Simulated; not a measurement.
Below is a relaxed structure of AlGaAs₂. The cell was found from a structure generator's guess, not taken from experiment.

Theory: DFT PBE, scalar-relativistic, plane waves, PAW. Cutoff 420 eV, Γ-centred mesh, Gaussian smearing, no spin polarisation.

```
CELL_PARAMETERS angstrom
3.89160 0.00000 0.00000
0.00000 4.99674 0.00000
-3.41207 0.00000 10.65763
ATOMIC_POSITIONS crystal
Al 0.07861 0.25096 0.77649
Al 0.07861 0.74904 0.27649
Ga 0.92088 0.79421 0.85135
Ga 0.92088 0.20579 0.35135
As 0.49992 0.48226 0.67349
As 0.49992 0.51774 0.17349
As 0.50323 0.53299 0.94907
As 0.50323 0.46701 0.44907
```

Energies over the elements count from the elements' standard structures at the same level, with no fitted energy shifts.

Question: What space group does it have?

Answer: Pc (No. 7). Conventional cell: a = 3.892 Å, b = 4.997 Å, c = 11.190 Å, β = 107.8°. Al is surrounded by 3 As at 2.48–2.55 Å, 1 Ga at 2.57 Å and 1 Ga at 2.96 Å; around Ga lie 3 As at 2.55–2.66 Å, 1 Al at 2.57 Å and 1 Al at 2.96 Å; As on its first site is surrounded by 2 Al at 2.48–2.55 Å, 1 As at 2.52 Å, 1 Ga at 2.66 Å and 1 As at 3.09 Å; As on its second site has 1 As at 2.52 Å, 1 Al at 2.55 Å, 2 Ga at 2.55–2.57 Å and 1 As at 3.09 Å.

Question: How far does it lie from the elements in energy?

Answer: +0.02 eV/atom. The formation energy is too near zero to say whether this cell lies below the elements.

Question: Is it a metal?

Answer: Yes, bands cross the Fermi level on the 10×8×4 mesh.

The last run used a 10×8×4 mesh (in the run's order of axes) for its 8-atom cell and Gaussian smearing of 0.10 eV. For metals, differences of a few meV/atom aren't resolved. The reference form of As is held partly by dispersion forces, which this level lacks. This cell was reached by moving the atoms of another relaxed cell at random and relaxing again, last within the group found; it had no such test of its own. Another cell of AlGaAs2 relaxed alike, in R3m (a Materials Project cell), lies 0.44 eV/atom lower, so this cell isn't the stable form at this level.

Wall time of the runs, where recorded: PBE single point (8 atoms), 8.8 s; PBE cell relaxation (2 runs, 4 to 8 atoms), 88 s to 4.3 min each. They ran on one thread of Intel Xeon Platinum 8559C (Emerald Rapids). Launch command: `dft run input.yaml --threads 1 --pin off --max-ram 2560MiB --backend cpu --events-out ev --progress --plain --runs-dir out`. The times give a sense of scale, and aren't a controlled comparison. The hosts were shared with other jobs. The program was a development build.
